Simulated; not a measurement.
Theory: DFT PBE, scalar-relativistic, plane waves, PAW. All cells share a 420 eV cutoff and Γ-centred k meshes spaced at most about 0.3 Å⁻¹ (2π included). No spin polarisation.

Temperature and zero-point effects are left out.

Compare these two cells of MoF6, each relaxed at this level.

1.

```xyz
28
Lattice="10.3895 0.0000 0.0000 0.0000 9.4256 0.0000 0.0000 0.0000 5.4551" Properties=species:S:1:pos:R:3 pbc="T T T"
Mo    8.9981    2.3564    0.3812
Mo    6.5862    7.0692    3.1088
Mo    1.3914    7.0692    5.0739
Mo    3.8034    2.3564    2.3463
F     0.2900    7.0692    1.0982
F     7.6303    8.3747    2.3303
F     2.4355    5.7637    0.3973
F     5.4847    7.0692    1.6293
F     2.4967    7.0692    3.5953
F     7.9540    3.6619    5.0578
F     2.6980    2.3564    0.8677
F     7.6303    5.7637    2.3303
F     7.6915    7.0692    4.5874
F     4.8502    1.0545    1.5643
F     2.7593    3.6619    3.1249
F     5.5394    8.3711    3.8908
F     7.8928    2.3564    1.8599
F     2.4355    8.3747    0.3973
F     4.8502    3.6583    1.5643
F    10.0449    1.0545    1.1632
F     4.9048    2.3564    3.8258
F    10.0996    2.3564    4.3569
F     7.9540    1.0509    5.0578
F    10.0449    3.6583    1.1632
F     0.3446    5.7673    4.2919
F     0.3446    8.3711    4.2919
F     5.5394    5.7673    3.8908
F     2.7593    1.0509    3.1249
```

2.

```xyz
7
Lattice="-3.3975 3.3975 3.3975 3.3975 -3.3975 3.3975 3.3975 3.3975 -3.3975" Properties=species:S:1:pos:R:3 pbc="T T T"
Mo    0.0000    0.0000    0.0000
F     0.0000    0.0000    4.9505
F     0.0000    0.0000    1.8444
F     1.8444    0.0000    0.0000
F     4.9505    0.0000    0.0000
F     0.0000    4.9505    0.0000
F     0.0000    1.8444    0.0000
```

**Question.** Which is lower in energy, and by how much?

**Answer.** Cell 1 is lower, by 5 meV/atom. Cell 1 has space group Pnma (No. 62), 19.1 Å³/atom and a gap of 4.19 eV on its mesh; cell 2 has space group Im-3m (No. 229), 22.4 Å³/atom and a gap of 4.26 eV. In cell 1, around Mo lie 6 F at 1.84–1.85 Å; F on a site of symmetry m has 1 Mo at 1.84 Å; F on a site of symmetry 1 is surrounded by 1 Mo at 1.84 Å; 2 more sites not described. In cell 2, Mo is surrounded by 6 F at 1.84 Å; F has 1 Mo at 1.84 Å. Origin: cell 1 and cell 2, each reached from a Materials Project cell.

Weakly bound directions are ill-defined at this level, which has no dispersion term (Pnma, Im-3m), and this can change margins and order among such cells. Kohn–Sham gaps at this level usually fall short of measured ones.
